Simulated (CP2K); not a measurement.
**InRh: equation of state with PBEsol**

Crystal: InRh.

```
In Rh
1.0
     3.19600    0.00000    0.00000
     0.00000    3.19600    0.00000
     0.00000    0.00000    3.19600
In Rh
1 1
Direct
  0.50000 0.50000 0.50000
  0.00000 0.00000 0.00000
```

```
Program             : CP2K 2026.2
Task                : equation of state
Functional          : PBEsol
Potentials or basis : POTENTIAL_UZH In GTH-PBE-q13, Rh GTH-PBE-q17; TZVP-MOLOPT-PBE-GTH basis
Density cutoff      : 6123 eV
k mesh              : 8 × 8 × 8
Occupations         : fermi-dirac, width 0.01 eV
Spin                : no spin polarisation
```

* Equilibrium volume: 16.45 Å³/atom
* Bulk modulus: 173 GPa
* Pressure derivative of the bulk modulus: 5.0 (rough: it moves with the points fitted)

Energy against volume, from the lowest point:
| volume (Å³/atom) | energy (meV/atom) |
| --- | --- |
| 15.343 | 45.99 |
| 15.670 | 21.75 |
| 15.996 | 6.71 |
| 16.323 | 0.00 |
| 16.649 | 0.68 |
| 16.976 | 7.89 |
| 17.302 | 20.79 |

All runs of the series together: 16 min on 1 thread of Intel(R) Xeon(R) Platinum 8488C (Sapphire Rapids), on a shared host.

Caveat: the potentials were made for another functional, which shifts forces and pressure; the basis of atomic orbitals isn't converged, which shifts pressures, moduli and gaps. Zero-point motion and thermal expansion aren't in these numbers.
